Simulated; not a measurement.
**Li2SnH10O8: Sn-119 Mössbauer parameters**

Cell: a computed structure from the Materials Project (it need not be an observed phase), taken as it stands.

Space group P2_1/c (No. 14); a = 6.0163, b = 10.2200, c = 5.9449 Å, β = 117.97°.

| site | Wyckoff | site symmetry | x | y | z |
| --- | --- | --- | --- | --- | --- |
| Li | 4e | 1 | 0.8281 | 0.9348 | 0.6563 |
| Sn | 2b | -1 | 0.5000 | 0.0000 | 0.0000 |
| H7 | 4e | 1 | 0.4315 | 0.8761 | 0.6071 |
| H11 | 4e | 1 | 0.3461 | 0.2118 | 0.7093 |
| H15 | 4e | 1 | 0.1955 | 0.8009 | 0.8686 |
| H19 | 4e | 1 | 0.8558 | 0.1249 | 0.8509 |
| H23 | 4e | 1 | 0.0233 | 0.1318 | 0.6946 |
| O27 | 4e | 1 | 0.5871 | 0.8825 | 0.7695 |
| O31 | 4e | 1 | 0.2854 | 0.1207 | 0.6915 |
| O35 | 4e | 1 | 0.1736 | 0.8934 | 0.8992 |
| O39 | 4e | 1 | 0.8486 | 0.1299 | 0.6784 |

One atom of each set is listed.

All values are calculated (DFT, PBE, plane waves and PAW, scalar-relativistic, 420 eV cutoff, Γ-centred 5×3×5 k-points, Fermi–Dirac smearing 0.02 eV), not measured.

Isomer shifts (against SnO₂) follow from the electron density at the nucleus, δ = α(ρ − ρ₀), with α = 0.099 mm s⁻¹ a₀³ and ρ₀ = 183191.44 a₀⁻³ from a line fitted to 8 measured compounds at this level of theory (rms miss 0.12 mm/s). ΔE_Q = ½eQV_zz(1 + η²/3)^½ with Q = -0.132 b for the 23.9 keV state.

(1) Where do the absorption lines lie?

Results:

(1) Sn (2 atoms a cell): δ = 0.01, |ΔE_Q| = 0.33 mm/s, a doublet too narrow to resolve, seen as one line at 0.01 mm/s.

At this cell the PBE pressure is 5 GPa, so with PBE the cell would grow if it were relaxed. The entry's cell may itself be off. The largest force is 0.4 eV/Å, so the atoms aren't at the calculated equilibrium and relaxing them would move these values. Without spin–orbit coupling (the program notes it for Sn) the gradients can shift by some per cent, and by up to a factor of two, as the program warns.

Time and hardware: the run behind this (42 atoms in its input) took 56 s of wall time on one thread of Intel Xeon 6975P-C (Granite Rapids). The command was `dft run input.yaml --threads 1 --pin off --max-ram 2560MiB --backend cpu --events-out ev --progress --plain --runs-dir out`. The host was shared with other jobs. The program was a development build.
